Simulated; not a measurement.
**ScAlCO: settings compared**

Run with:

```bash
dft run input.yaml --threads 1 --pin off --max-ram 2560MiB --backend cpu --events-out ev --progress --plain --runs-dir out
```

The input file (plane waves):

```yaml
crystal:
  lattice:
    - [1.62786, 2.81953, 0.0]
    - [-1.62786, 2.81953, 0.0]
    - [0.0, -1.879687, 10.025798]
  atoms:
    - { symbol: Sc, position: [0.0, 0.0, 0.0] }
    - { symbol: Sc, position: [0.5, 0.5, 0.5] }
    - { symbol: Al, position: [0.73919, 0.73919, 0.21757] }
    - { symbol: Al, position: [0.26081, 0.26081, 0.78243] }
    - { symbol: O, position: [0.19972, 0.19972, 0.59916] }
    - { symbol: O, position: [0.80028, 0.80028, 0.40084] }
    - { symbol: C, position: [0.61816, 0.61816, 0.85448] }
    - { symbol: C, position: [0.38184, 0.38184, 0.14552] }
  symmetry: { tolerance: 0.0003 }
kpoints:
  mp_grid: { grid: [6, 6, 6], shift: [0, 0, 0] }
magnetization:
  spin_polarized: false
scf:
  occupations: { method: fermi_dirac }
hamiltonian:
  pseudopotentials: { kind: paw }
  xc: pbe
basis:
  ecutwfc: 420
output:
  forces: true
  stress: true
  eigenvalues: true
```

Origin of the cell: a database entry, scaled a little.

The smearing width isn't typed, so it takes its default of 0.1 eV.

Output of this run (shortened):

```
SCF iter   1: F=—  HF=-6991.946575 eV  Δρ=2.53e-3  dr2=7.22e-3
SCF iter   2: F=—  HF=-6991.945443 eV  Δρ=1.23e-3  dr2=9.09e-4
SCF iter   3: F=—  HF=-6991.945565 eV  Δρ=5.18e-4  dr2=2.28e-4
SCF iter   4: F=—  HF=-6991.945595 eV  Δρ=9.71e-5  dr2=9.26e-6
SCF iter   5: F=—  HF=-6991.945498 eV  Δρ=3.34e-5  dr2=9.05e-7
SCF iter   6: F=—  HF=-6991.945498 eV  Δρ=2.02e-5  dr2=3.24e-7
SCF iter   7: F=-6991.945498 eV  HF=-6991.945498 eV  Δρ=3.66e-6  dr2=1.40e-8
SCF 1 converged in 7 iterations: F = -6991.945498 eV  dr2 = 1.40e-8
SCF converged after 7 iterations
Free energy (F): -6991.945498 eV
Harris-Foulkes:  -6991.945498 eV  (|F-HF|=2.03e-9)
Internal energy: -6991.934985 eV  (E = F + TS)
E sigma→0 (E₀):  -6991.940241 eV
Entropy (-TS):   -0.010513 eV (-1.314 meV/atom)
Fermi energy:    11.013090 eV
--- Per-component energies (eV) ---
  E_band       = -246.926865
  E_kinetic    = 1111.900708
  E_local      = -2884.260488  (includes V_loc(G=0)·N_el)
  E_nonlocal   = 327.656543
  E_hartree    = 1076.680033
  E_xc         = -540.097017
  E_vxc        = -634.697375  (∫ρ·V_xc dr)
  E_paw        = -3358.593417  (= ΣΔE_a)
  E_vpaw       = -320.892554  (= ΣTr[D̂ρ^β])
  E_aug_tail   = 0.005050  (compensation charges beyond the density's cutoff)
  E_ewald      = -2725.226397
  E_smearing   = -0.010513  (= −TS)
  Σ components = -6991.945498   (vs F -6991.945498, Δ=0.00e0)
--- Forces (eV/Å), atoms counted from 1 ---
  atom   1  Sc    -0.000000    -0.000000     0.000000
  atom   2  Sc     0.000000     0.000000     0.000000
  atom   3  Al     0.000000     0.000000    -0.196428
  atom   4  Al     0.000000    -0.000000     0.196428
  atom   5  O     -0.000000    -0.000000     0.025377
  atom   6  O     -0.000000     0.000000    -0.025377
  atom   7  C      0.000000    -0.000000     0.058623
  atom   8  C     -0.000000     0.000000    -0.058623
  max |Σ_I F_I| component: 9.02e-17 eV/Å
--- Stress (GPa, compression-positive) ---
        4.619280      -0.000000      -0.000000
        0.000000       4.619280       0.000000
        0.000000       0.000000       3.690171
  P = ⅓ Tr σ = 4.3096 GPa (43.096 kbar)
```

The same input was run again with these changes:

1. `hamiltonian.xc` pbe → r2scan
2. `scf.mixing.algorithm` default → anderson; `scf.mixing.beta` default → 0.2; `scf.initial_density.chi_scale` default → 0.1
3. `kpoints.mp_grid.grid` [6, 6, 6] → [5, 5, 5]; `hamiltonian.xc` pbe → lda; `scf.occupations.method` fermi_dirac → cold; `scf.occupations.width` default → 0.15
4. `scf.mixing` default → { algorithm: anderson, beta: 1.5, ndim: 1, preconditioner: none }; `scf.max_iter` default → 60

```csv
run,end,SCF iterations,P (GPa),max force component (eV/Å),moment (μB),ΔE(σ→0) (meV/atom)
base,converged,7,4.31,0.196,–,0
1,converged,8,1.66,0.089,–,–
2,converged,19,4.31,0.196,–,0.00
3,converged,7,-4.93,0.170,–,–
4,input refused,0,–,–,–,–
```

Energies are compared only where functional, datasets, charge and starting cell are the same.

Not properties of the system: run 3 (too coarse or loose: `kpoints.mp_grid.grid` = [5, 5, 5]).

Caveats of the base run: the k mesh is coarse if the cell is a metal.

Run 1: the cutoff lies below the datasets' advice.

The base run took 4.8 s on 1 thread of Arm Neoverse V2, on a shared host, peak memory 0.39 GiB, from the program's own first density.
